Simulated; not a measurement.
# Compressing Ti3AlC2: a fit and a missing row

Ti3AlC2, P6_3/mmc, a = 3.050 Å, c = 18.503 Å. The structure is a COD entry; whether it is the stable form wasn't checked. The program: PBEsol, PAW, 420 eV, Γ-centred 12×12×2 mesh on 12 atoms, Gaussian smearing 0.10 eV; no spin polarisation. Shape and atoms are relaxed at each volume; pressure is positive in compression.

| V (Å³/atom) | P (GPa) |
| --- | --- |
| 10.935 | ? |
| 11.307 | 19.33 |
| 11.680 | 11.84 |
| 12.053 | 5.45 |
| 12.426 | 0.00 |
| 12.799 | -4.61 |
| 13.171 | -8.49 |
| 13.668 | -12.70 |

Task: Take V0 = 12.426 Å³/atom, fit the third-order Birch–Murnaghan form to the other rows, and predict the missing pressure.

Result: With the Eulerian strain f = ½[(V0/V)^(2/3) − 1] and y = P/[3f(1 + 2f)^(5/2)], the form is the line y = B0 + 1.5 B0 (B0′ − 4) f. Rows (f, y): 0.03247, 169.6; 0.02107, 168.9; 0.01026, 168.3; -0.00976, 165.4; -0.01904, 163.8; -0.03077, 161.3. Means f = 0.0007050, y = 166.22; Σ(Δf)² = 0.003005, ΣΔfΔy = 0.3930; the slope is their ratio. y = 166.1 + 130.8 f GPa, so B0 = 166.1 GPa and B0′ = 4 + 2 × (130.8)/(3 × 166.1) = 4.52. At V = 10.935, f = 0.04448, y = 171.92 and P = 28.39 GPa. The run gave 28.11 GPa, so the fit is 0.28 GPa too high, a small miss on the scale of the series.

Wall time of the runs with 12 atoms in the input, where recorded: PBEsol cell relaxation, 19 s on 2 threads of AMD EPYC 9R45 (Zen 5); PBEsol fixed-volume relaxation (7 runs), 15 to 22 s each on 4 threads of Intel Xeon 6975P-C (Granite Rapids). The times give a sense of scale, and aren't a controlled comparison. The hosts were shared, so the times are rough. The program was a development build.
